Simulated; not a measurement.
Method: DFT PBE, scalar-relativistic, plane waves, PAW. Settings: cutoff 420 eV, Γ-centred meshes no coarser than 0.19 Å⁻¹ for metals and 0.3 Å⁻¹ for insulators (2π included), Gaussian smearing.

All energies are static (0 K, no zero-point motion). The comparison covers the computed candidates alone. For metals, differences of a few meV/atom aren't resolved. Spin–orbit coupling is left out. No run is spin-polarised.

6 distinct structures were compared, and 2 of them are shown here.

(1) Which of these relaxed structures of HfSi2 is the lowest in energy?
A. Space group I4_1/amd (No. 141), tetragonal, a = 3.591 Å, c = 15.881 Å. Around Hf lie 8 Si at 2.82 Å, 4 Si at 3.28 Å and 4 Hf at 3.59 Å; around Si lie 3 Si at 2.34–2.46 Å and 4 Hf at 2.82 Å.
B. Space group Cmcm (No. 63), orthorhombic, a = 3.682 Å, b = 14.595 Å, c = 3.659 Å. Hf is coordinated by 8 Si at 2.70–2.80 Å and 2 Si at 2.97 Å; Si on Wyckoff site c (2 atoms of the primitive cell) has 4 Si at 2.60 Å and 4 Hf at 2.80 Å; around Si on Wyckoff site c (2 atoms of the primitive cell) lie 2 Si at 2.42 Å, 4 Hf at 2.70 Å and 2 Hf at 2.97 Å.

## Answers

(1) B. The Cmcm (No. 63) one; the other lies 383 meV/atom higher.

Cost: 10 of the runs behind this (PBE cell relaxation; inputs of 2 to 6 atoms) needed 8.6 s to 4.6 min of wall time each (median 1.9 min), on 1 to 8 threads of various Arm Neoverse and Intel Xeon processors (where recorded). Some hosts were shared, so the times are rough. The program was a development build.
